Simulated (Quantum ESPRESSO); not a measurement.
# BaO (Fm-3m) in Quantum ESPRESSO: notebook

The runs below take BaO through dielectric tensor, with PBEsol, WC, BLYP, AM05.

Program: Quantum ESPRESSO 7.5. These are calculated values, not measurements. Logs are shortened: lines on timing, memory, paths and dates and some standing lists are left out, and cuts for length are marked.

## Step 1: The structure

Symmetry: Fm-3m, No. 225, cubic system. Conventional cell: a = 5.500 Å, b = 5.500 Å, c = 5.500 Å, α = 90.00°, β = 90.00°, γ = 90.00°. Ba (site symmetry m-3m) is surrounded by 6 O at 2.75 Å. O (site symmetry m-3m) is surrounded by 6 Ba at 2.75 Å.

## Step 2: Dielectric tensor, PBEsol

Input file pw.in:

```
&CONTROL
  calculation = 'scf'
  prefix = 'pwscf'
  outdir = './tmp'
  pseudo_dir = './pseudo'
  tprnfor = .true.
  tstress = .true.
  disk_io = 'low'
/
&SYSTEM
  ibrav = 0
  nat = 2
  ntyp = 2
  ecutwfc = 84
  nbnd = 14
  occupations = 'smearing'
  smearing = 'fd'
  degauss = 0.00367493
/
&ELECTRONS
  conv_thr = 4d-10
  electron_maxstep = 120
  mixing_beta = 0.5
/
ATOMIC_SPECIES
Ba   137.3270 Ba.upf
O     15.9990 O.upf
CELL_PARAMETERS bohr
   0.0000000000    5.1967468427    5.1967468427
   5.1967468427    0.0000000000    5.1967468427
   5.1967468427    5.1967468427    0.0000000000
ATOMIC_POSITIONS bohr
Ba     0.0000000000    0.0000000000    0.0000000000
O      5.1967468427    5.1967468427    5.1967468427
K_POINTS automatic
6 6 6 1 1 1
```

Input file gamma.in:

```
&CONTROL
  calculation = 'bands'
  prefix = 'pwscf'
  outdir = './tmp'
  pseudo_dir = './pseudo'
  disk_io = 'low'
  verbosity = 'high'
/
&SYSTEM
  ibrav = 0
  nat = 2
  ntyp = 2
  ecutwfc = 84
  nbnd = 14
  occupations = 'smearing'
  smearing = 'fd'
  degauss = 0.00367493
/
&ELECTRONS
  conv_thr = 1d-08
  electron_maxstep = 120
  mixing_beta = 0.5
  diago_full_acc = .true.
  startingwfc = 'random'
/
ATOMIC_SPECIES
Ba   137.3270 Ba.upf
O     15.9990 O.upf
CELL_PARAMETERS bohr
   0.0000000000    5.1967468427    5.1967468427
   5.1967468427    0.0000000000    5.1967468427
   5.1967468427    5.1967468427    0.0000000000
ATOMIC_POSITIONS bohr
Ba     0.0000000000    0.0000000000    0.0000000000
O      5.1967468427    5.1967468427    5.1967468427
K_POINTS crystal
1
0.0 0.0 0.0 1
```

Input file scf2.in:

```
&CONTROL
  calculation = 'scf'
  prefix = 'pwscf'
  outdir = './tmp'
  pseudo_dir = './pseudo'
  tprnfor = .true.
  tstress = .true.
  disk_io = 'low'
/
&SYSTEM
  ibrav = 0
  nat = 2
  ntyp = 2
  ecutwfc = 84
  nbnd = 14
  occupations = 'fixed'
/
&ELECTRONS
  conv_thr = 1d-13
  electron_maxstep = 120
  mixing_beta = 0.5
  startingpot = 'file'
/
ATOMIC_SPECIES
Ba   137.3270 Ba.upf
O     15.9990 O.upf
CELL_PARAMETERS bohr
   0.0000000000    5.1967468427    5.1967468427
   5.1967468427    0.0000000000    5.1967468427
   5.1967468427    5.1967468427    0.0000000000
ATOMIC_POSITIONS bohr
Ba     0.0000000000    0.0000000000    0.0000000000
O      5.1967468427    5.1967468427    5.1967468427
K_POINTS automatic
6 6 6 1 1 1
```

Input file ph.in:

```
dielectric of BaO
&INPUTPH
  prefix = 'pwscf'
  outdir = './tmp'
  tr2_ph = 1d-18
  fildyn = 'dyn'
  niter_ph = 90
  alpha_mix(1) = 0.7
  epsil = .true.
  trans = .false.
  zeu = .true.
/
0.0000000000 0.0000000000 0.0000000000
```

Potentials or basis: PseudoDojo 0.4.1 SR PBEsol standard.

Command:

```console
$ OMP_NUM_THREADS=1 pw.x -in pw.in > pw.out
$ OMP_NUM_THREADS=1 pw.x -in gamma.in > gamma.out
$ OMP_NUM_THREADS=1 pw.x -in scf2.in > scf2.out
$ OMP_NUM_THREADS=1 ph.x -in ph.in > ph.out
```

pw.out:

```text
This program is part of the open-source Quantum ESPRESSO suite
     for quantum simulation of materials; please cite
[... 9 lines left out ...]
     --------------------
     sticks:   dense  smooth     PW     G-vecs:    dense   smooth      PW
     Sum        1261    1261    367                29123    29123    4693

     Using Slab Decomposition

     bravais-lattice index     =            0
     lattice parameter (alat)  =       7.3493  a.u.
     unit-cell volume          =     280.6885 (a.u.)^3
     number of atoms/cell      =            2
     number of atomic types    =            2
     number of electrons       =        16.00
     number of Kohn-Sham states=           14
     kinetic-energy cutoff     =      84.0000  Ry
     charge density cutoff     =     336.0000  Ry
     scf convergence threshold =      4.0E-10
     mixing beta               =       0.5000
     number of iterations used =            8  plain     mixing
     Exchange-correlation= PBESOL
                           (   1   4  10   8   0   0   0)

     celldm(1)=   7.349310  celldm(2)=   0.000000  celldm(3)=   0.000000
     celldm(4)=   0.000000  celldm(5)=   0.000000  celldm(6)=   0.000000

[... 8 lines left out ...]
               b(3) = (  0.707107  0.707107 -0.707107 )

     PseudoPot. # 1 for Ba read from file:
     Ba.upf
     Pseudo is Norm-conserving + core correction, Zval = 10.0
     Generated using ONCVPSP code by D. R. Hamann
     Using radial grid of 1936 points,  6 beta functions with:
                l(1) =   0
                l(2) =   0
                l(3) =   1
                l(4) =   1
                l(5) =   2
                l(6) =   2

     PseudoPot. # 2 for O  read from file:
     O.upf
     Pseudo is Norm-conserving + core correction, Zval =  6.0
     Generated using ONCVPSP code by D. R. Hamann
     Using radial grid of  936 points,  5 beta functions with:
                l(1) =   0
                l(2) =   0
                l(3) =   1
                l(4) =   1
                l(5) =   2

     atomic species   valence    mass     pseudopotential
     Ba               10.00   137.32700     Ba( 1.00)
     O                 6.00    15.99900     O ( 1.00)

     48 Sym. Ops., with inversion, found

   Cartesian axes

     site n.     atom                  positions (alat units)
         1        Ba     tau(   1) = (   0.0000000   0.0000000   0.0000000  )
         2        O      tau(   2) = (   0.7071068   0.7071068   0.7071068  )

     number of k points=    28  Fermi-Dirac smearing, width (Ry)=  0.0037
                       cart. coord. in units 2pi/alat
        k(    1) = (   0.0589256   0.0589256   0.0589256), wk =   0.0185185
        k(    2) = (   0.1767767   0.1767767  -0.0589256), wk =   0.0555556
        k(    3) = (   0.2946278   0.2946278  -0.1767767), wk =   0.0555556
        k(    4) = (  -0.2946278  -0.2946278   0.4124790), wk =   0.0555556
        k(    5) = (  -0.1767767  -0.1767767   0.2946278), wk =   0.0555556
        k(    6) = (  -0.0589256  -0.0589256   0.1767767), wk =   0.0555556
[... 20 lines left out ...]
        k(   27) = (   0.2946278   0.2946278   0.2946278), wk =   0.0185185
        k(   28) = (  -0.2946278  -0.2946278   0.8838835), wk =   0.0555556

     Dense  grid:    29123 G-vectors     FFT dimensions: (  45,  45,  45)

     Initial potential from superposition of free atoms

     starting charge      15.9847, renormalised to      16.0000
     Starting wfcs are    9 randomized atomic wfcs +    5 random wfcs

     Self-consistent Calculation

     iteration #  1     ecut=    84.00 Ry     beta= 0.50
     Davidson diagonalization with overlap
     ethr =  1.00E-02,  avg # of iterations =  6.5

     total energy              =     -89.10814169 Ry
     estimated scf accuracy    <       0.66567707 Ry

     iteration #  2     ecut=    84.00 Ry     beta= 0.50
     Davidson diagonalization with overlap
     ethr =  4.16E-03,  avg # of iterations =  2.0

     total energy              =     -89.21654452 Ry
     estimated scf accuracy    <       0.77739526 Ry

     iteration #  3     ecut=    84.00 Ry     beta= 0.50
     Davidson diagonalization with overlap
     ethr =  4.16E-03,  avg # of iterations =  1.9

     negative rho (up, down):  7.619E-07 0.000E+00

     total energy              =     -89.35900339 Ry
     estimated scf accuracy    <       0.02210036 Ry

     iteration #  4     ecut=    84.00 Ry     beta= 0.50
     Davidson diagonalization with overlap
     ethr =  1.38E-04,  avg # of iterations =  2.8

     total energy              =     -89.36100442 Ry
     estimated scf accuracy    <       0.07001468 Ry

     iteration #  5     ecut=    84.00 Ry     beta= 0.50
     Davidson diagonalization with overlap
     ethr =  1.38E-04,  avg # of iterations =  2.0

     total energy              =     -89.36833115 Ry
     estimated scf accuracy    <       0.00122085 Ry

     iteration #  6     ecut=    84.00 Ry     beta= 0.50
     Davidson diagonalization with overlap
     ethr =  7.63E-06,  avg # of iterations =  2.7

     total energy              =     -89.36852274 Ry
     estimated scf accuracy    <       0.00000510 Ry

     iteration #  7     ecut=    84.00 Ry     beta= 0.50
     Davidson diagonalization with overlap
     ethr =  3.19E-08,  avg # of iterations =  3.1

     total energy              =     -89.36850660 Ry
     estimated scf accuracy    <       0.00007485 Ry

     iteration #  8     ecut=    84.00 Ry     beta= 0.50
     Davidson diagonalization with overlap
     ethr =  3.19E-08,  avg # of iterations =  2.1

     total energy              =     -89.36851687 Ry
     estimated scf accuracy    <       0.00000005 Ry

     iteration #  9     ecut=    84.00 Ry     beta= 0.50
     Davidson diagonalization with overlap
     ethr =  3.14E-10,  avg # of iterations =  3.3

     total energy              =     -89.36851690 Ry
     estimated scf accuracy    <          6.4E-09 Ry

     iteration # 10     ecut=    84.00 Ry     beta= 0.50
     Davidson diagonalization with overlap
     ethr =  4.02E-11,  avg # of iterations =  2.0

     total energy              =     -89.36851690 Ry
     estimated scf accuracy    <          3.5E-09 Ry

     iteration # 11     ecut=    84.00 Ry     beta= 0.50
     Davidson diagonalization with overlap
     ethr =  2.17E-11,  avg # of iterations =  1.0

     End of self-consistent calculation

          k = 0.0589 0.0589 0.0589 (  3668 PWs)   bands (ev):

   -17.0282  -6.2078  -1.4971  -1.4888  -1.4888   8.1799   8.2516   8.2516
    12.5875  13.3518  13.5798  13.5798  15.9786  15.9786

          k = 0.1768 0.1768-0.0589 (  3665 PWs)   bands (ev):

   -16.9428  -6.4423  -1.6683  -1.5225  -1.4839   7.5081   7.7369   8.1992
    13.0212  13.7484  14.0283  14.6728  16.6837  17.0177

          k = 0.2946 0.2946-0.1768 (  3657 PWs)   bands (ev):

   -16.8061  -6.8005  -1.7988  -1.6230  -1.5623   6.9295   7.2987   7.6538
    13.3776  15.2157  15.2770  16.2866  18.4127  18.5092

          k =-0.2946-0.2946 0.4125 (  3660 PWs)   bands (ev):

   -16.7567  -6.9239  -1.7705  -1.6854  -1.6440   6.8191   7.2957   7.3014
    13.6515  15.3837  16.1254  17.1194  19.3650  19.4026

          k =-0.1768-0.1768 0.2946 (  3654 PWs)   bands (ev):

   -16.8484  -6.6842  -1.6932  -1.6496  -1.5754   7.1007   7.5649   7.7223
    13.0267  14.6525  15.3771  15.5840  17.6407  17.9866

          k =-0.0589-0.0589 0.1768 (  3656 PWs)   bands (ev):

   -16.9830  -6.3262  -1.5788  -1.5728  -1.4516   7.6368   8.1996   8.2378
    12.8477  13.1767  14.0877  14.1441  16.1707  16.6780

          k = 0.2946 0.0589 0.0589 (  3639 PWs)   bands (ev):

   -16.9046  -6.4648  -1.7205  -1.7148  -1.5823   7.2812   8.2132   8.2546
    12.1359  13.8346  15.1055  15.1370  16.5477  17.5457

          k = 0.4125 0.1768-0.0589 (  3642 PWs)   bands (ev):

   -16.7948  -6.6294  -1.9965  -1.9560  -1.6972   7.4086   7.7297   8.2686
    12.1186  14.7819  16.0926  16.1530  17.7655  18.6151

          k =-0.1768-0.4125 0.5303 (  3647 PWs)   bands (ev):

   -16.7219  -6.7673  -2.2496  -2.0616  -1.6334   7.2192   7.7962   7.8847
    13.2526  14.4826  16.6639  16.7797  18.9793  20.2826

          k =-0.0589-0.2946 0.4125 (  3649 PWs)   bands (ev):

   -16.7627  -6.7353  -2.1954  -1.8604  -1.5771   7.1422   7.4232   8.2719
    13.0900  14.6284  15.9004  16.1807  18.4517  19.9512

          k = 0.0589-0.1768 0.2946 (  3649 PWs)   bands (ev):

   -16.8737  -6.5753  -1.8236  -1.6100  -1.5625   7.2017   7.6655   8.2060
    12.6407  14.2720  14.8808  15.4957  17.2330  17.8015

          k = 0.5303 0.0589 0.0589 (  3643 PWs)   bands (ev):

   -16.7365  -6.4824  -2.5841  -2.0119  -2.0072   8.1341   8.3768   8.4173
    11.0673  14.9357  16.9395  17.2992  17.8863  18.5600

          k =-0.0589-0.5303 0.6482 (  3652 PWs)   bands (ev):

   -16.6891  -6.4983  -2.8874  -2.2221  -1.8410   7.9071   8.4238   8.6181
    11.5147  15.4225  15.7874  18.1069  18.4679  20.6360

          k = 0.0589-0.4125 0.5303 (  3643 PWs)   bands (ev):

   -16.7011  -6.6802  -2.5909  -2.1308  -1.6475   7.3205   7.8879   8.4427
    13.1543  14.1799  16.2495  17.1339  18.7248  20.1700

          k = 0.1768-0.2946 0.4125 (  3649 PWs)   bands (ev):

   -16.7597  -6.8329  -1.9406  -1.8200  -1.6091   7.0233   7.3612   7.7127
    13.3881  14.8964  16.0783  16.8080  18.7927  19.5184

          k =-0.6482 0.0589 0.0589 (  3643 PWs)   bands (ev):

   -16.6917  -6.4014  -2.9965  -2.0872  -2.0825   8.4452   8.4845   8.6897
    10.8403  15.0070  17.1559  17.8408  18.4971  19.4703

          k =-0.5303 0.1768-0.0589 (  3641 PWs)   bands (ev):

   -16.7275  -6.5803  -2.4930  -2.1408  -1.7887   7.8165   8.0587   8.3588
    11.7222  15.2106  16.0829  17.3436  18.1595  19.7275

          k =-0.4125 0.0589 0.0589 (  3629 PWs)   bands (ev):

   -16.8143  -6.5262  -2.0116  -1.8785  -1.8737   7.5059   8.2816   8.3233
    11.5103  14.4714  16.2747  16.3225  17.1091  17.9796

          k = 0.1768 0.1768 0.1768 (  3660 PWs)   bands (ev):

   -16.9080  -6.5563  -1.6005  -1.5447  -1.5447   7.3678   7.7153   7.7153
    13.1659  14.5399  14.5399  14.5464  17.2130  17.2130

          k = 0.2946 0.2946 0.0589 (  3651 PWs)   bands (ev):

   -16.8213  -6.6965  -2.0004  -1.6111  -1.5429   7.0490   7.3435   8.2079
    13.1617  14.6385  14.8960  15.9124  18.1838  18.5224

          k =-0.2946-0.2946 0.6482 (  3650 PWs)   bands (ev):

   -16.7283  -6.7556  -2.4125  -1.7774  -1.7123   7.1613   7.4437   8.3429
    13.7782  14.1080  16.0973  16.3918  18.7265  20.3265

          k =-0.1768-0.1768 0.5303 (  3649 PWs)   bands (ev):

   -16.7247  -6.6771  -2.4058  -1.9075  -1.8730   7.6652   7.8895   7.9832
    12.3096  15.1645  16.3767  16.9080  18.7410  19.8313

          k = 0.4125 0.1768 0.1768 (  3645 PWs)   bands (ev):

   -16.7813  -6.7312  -1.9075  -1.8019  -1.7698   7.2904   7.6186   7.7883
    12.6466  14.9321  16.2331  16.4362  18.3043  18.6444

          k =-0.1768-0.4125 0.7660 (  3649 PWs)   bands (ev):

   -16.7138  -6.6745  -2.3573  -2.3287  -1.5871   7.3085   7.9518   8.3654
    12.8343  14.3802  16.1281  17.2364  18.5954  20.5004

          k =-0.0589-0.2946 0.6482 (  3653 PWs)   bands (ev):

   -16.6864  -6.5884  -2.6900  -2.4472  -1.5934   7.4016   8.4327   8.5132
    12.6741  14.1397  15.8278  18.2762  18.6889  20.5336

          k =-0.7660 0.1768 0.1768 (  3651 PWs)   bands (ev):

   -16.6927  -6.5941  -2.7817  -1.9664  -1.9320   7.7681   7.9656   8.5465
    12.1238  15.2882  15.9642  17.3931  18.5230  20.3948

          k = 0.2946 0.2946 0.2946 (  3639 PWs)   bands (ev):

   -16.7817  -6.9059  -1.6918  -1.5984  -1.5984   6.7562   7.2670   7.2670
    13.5795  15.7923  15.7923  16.4978  18.9316  18.9316

          k =-0.2946-0.2946 0.8839 (  3651 PWs)   bands (ev):

   -16.7379  -6.8470  -2.1082  -1.7497  -1.6865   7.0379   7.3746   7.7723
    13.6724  14.6846  16.1778  16.9987  19.0507  20.1127

     the Fermi energy is     9.8086 ev

!    total energy              =     -89.36851690 Ry
     estimated scf accuracy    <          1.0E-11 Ry
     smearing contrib. (-TS)   =      -0.00000000 Ry
     internal energy E=F+TS    =     -89.36851690 Ry

     The total energy is F=E-TS. E is the sum of the following terms:
     one-electron contribution =      -9.31615901 Ry
     hartree contribution      =      14.16234237 Ry
     xc contribution           =     -21.63956710 Ry
     ewald contribution        =     -72.57513316 Ry

     convergence has been achieved in  11 iterations

     Forces acting on atoms (cartesian axes, Ry/au):

     atom    1 type  1   force =     0.00000000    0.00000000   -0.00000000
     atom    2 type  2   force =    -0.00000000   -0.00000000    0.00000000

     Total force =     0.000000     Total SCF correction =     0.000000

     Computing stress (Cartesian axis) and pressure

          total   stress  (Ry/bohr**3)                   (kbar)     P=        3.38
   0.00002300   0.00000000   0.00000000            3.38        0.00        0.00
  -0.00000000   0.00002300   0.00000000           -0.00        3.38        0.00
   0.00000000   0.00000000   0.00002300            0.00        0.00        3.38

=------------------------------------------------------------------------------=
   JOB DONE.
=------------------------------------------------------------------------------=
```

Wall time 2.8 min (1 thread of AMD EPYC 7R43 (Zen 3), shared host); peak memory 0.09 GiB.

Results:

* Free energy: -1215.9206 eV
* Pressure: 0.3 GPa
* Electronic dielectric tensor (diagonal): 4.32
* Born charges (mean of the diagonal): Ba +2.78; O -2.78 e

Levels at points of the mesh, in eV from the valence-band top:
```
           k point  band 4  band 5  band 6  band 7  band 8  band 9  band 10  band 11  band 12  band 13
(0.08, 0.08, 0.08)  -10.18  -10.18   -0.51   -0.44   -0.44    3.90     4.66     4.89     4.89     7.29
```

Electronic dielectric tensor:
```
4.32 0.00 0.00
0.00 4.32 0.00
0.00 0.00 4.32
```

Born effective charge tensors (e):
atom 1, Ba
```
2.78 0.00 0.00
0.00 2.78 0.00
0.00 0.00 2.78
```
atom 2, O
```
-2.78  0.00  0.00
 0.00 -2.78  0.00
 0.00  0.00 -2.78
```

Caveat: this release of the barium file is off. Spin-orbit coupling is left out, which matters for the levels of Ba.

(Continued in part 2 of 3.)
